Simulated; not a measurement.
How far is PAW off for TaCuN2?

```
Ta Cu N
1.0
     1.56800    0.90529    5.81267
    -1.56800    0.90529    5.81267
     0.00000   -1.81057    5.81267
Ta Cu N
1 1 2
Direct
  0.50000 0.50000 0.50000
  0.00000 0.00000 0.00000
  0.11900 0.11900 0.11900
  0.88100 0.88100 0.88100
```

Atoms are numbered in the order listed.

Conventional cell: a = 3.136 Å, b = 3.136 Å, c = 17.438 Å, α = 90.00°, β = 90.00°, γ = 120.00°. Around Ta (atom 1) lie 6 N at 1.99 Å. Cu (atom 2) has 2 N at 2.08 Å as nearest neighbours. N (atom 3) has 3 Ta at 1.99 Å and 1 Cu at 2.08 Å as nearest neighbours.

The geometry is COD entry 4030363, unchecked; take it as a test cell.

Spin–orbit coupling is left out, though it moves levels of the heavy atoms by tenths of an eV or more.

Levels of theory: DFT, PBE, PAW with the program's default frozen-core files, scalar-relativistic; DFT, PBE, all-electron PAW with datasets made for the crystal, scalar-relativistic; DFT, PBE, all-electron LAPW, scalar-relativistic.

For PAW: a Γ-centred 12×12×12 k mesh, Fermi–Dirac smearing of 0.05 eV, cutoff 420 eV, no spin polarisation. The crystal-made all-electron datasets (AE datasets) take a cutoff of 520 eV at this cell. LAPW targets a basis error of 1 meV/atom. The runs share mesh, smearing and spin set-up. Plane-wave (PAW) pressures include the program's estimate of the Pulay term.

Stress and pressure are positive in compression.

Levels count from the top of the valence band.

| quantity | PAW | AE datasets | LAPW |
| --- | --- | --- | --- |
| pressure (GPa) | 24.32 | 24.13 | 24.13 |
| stress xx (GPa) | 31.82 | 31.60 | 31.60 |
| stress zz (GPa) | 9.31 | 9.19 | 9.19 |
| force on N3, z (eV/Å) | -6.569 | -6.550 | -6.550 |
| band gap (eV) | 0.930 | 0.924 | 0.923 |
| highest filled level at T (eV) | 0.000 | 0.000 | 0.000 |
| lowest empty level at T (eV) | 1.675 | 1.668 | 1.668 |
| highest filled level at Γ (eV) | -0.454 | -0.452 | -0.452 |
| lowest empty level at Γ (eV) | 1.418 | 1.415 | 1.414 |
| highest filled level at F (eV) | -0.862 | -0.866 | -0.866 |
| lowest empty level at F (eV) | 2.230 | 2.225 | 2.225 |

PAW's pressure differs from the LAPW value by +0.19 GPa.

Cost: 3 timed runs behind this (inputs of 4 atoms) took 52 s to 4.5 min of wall time each, on one thread of Arm Neoverse V2. Launch command: `dft run input.yaml --threads 1 --pin off --max-ram 4096MiB --backend cpu --events-out ev --progress --plain --runs-dir out`. The hosts were shared with other jobs. The program was a development build.
